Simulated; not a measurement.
Several inputs for Li2O

Cell: a Materials Project structure (computed, not necessarily an observed phase), taken as it stands.

Space group Pnma (No. 62); a = 5.0446, b = 3.0809, c = 5.8165 Å.

| site | Wyckoff | site symmetry | x | y | z |
| --- | --- | --- | --- | --- | --- |
| Li1 | 4c | .m. | 0.0115 | 0.2500 | 0.1593 |
| Li2 | 4c | .m. | 0.1411 | 0.2500 | 0.5798 |
| O | 4c | .m. | 0.2465 | 0.7500 | 0.3996 |

One atom of each set is listed.

Reference run. All values are calculated (DFT, PBE, plane waves and PAW, scalar-relativistic, 420 eV cutoff, Γ-centred 4×7×4 k-points, Fermi–Dirac smearing 0.02 eV), not measured.

It gives V_zz (10²¹ V/m²) O 0.40 (η 0.52), Li1 0.13 (η 0.49), among others. Each of these runs changes the input as listed (caps on SCF iterations aside):

A. scf.occupations.width: 0.02 → 0.05; basis.ecutwfc: not typed → 550 eV
B. hamiltonian.hubbard: not typed → {sites: [{species: O, l: p, u_eff: 20.0}]}

(1) How does each run end, and how far do the gradients move?

Answers

(1) 

```
run   O V_zz (η)  Li1 V_zz (η)  largest change of a gradient tensor, all atoms       note
  A  0.40 (0.53)   0.14 (0.47)                                            0.00  converged
  B  0.22 (0.62)   0.18 (0.44)                                            0.19  converged
```

Run B moves them most, on O (V_zz from 0.40 to 0.22). Run B holds an enormous U, so its numbers aren't properties of the crystal.

On the reference run: With these PAW files V_zz is typically within 2 to 3 % of all-electron values, but misses above 10 % occur on Li.

Timing: 3 timed runs behind this (inputs of 12 atoms) took 7.3 to 11 s of wall time each, on one thread of Arm Neoverse V2. Launch command: `dft run input.yaml --threads 1 --pin off --max-ram 2560MiB --backend cpu --events-out ev --progress --plain --runs-dir out`. The hosts were shared, and the program was a development build.
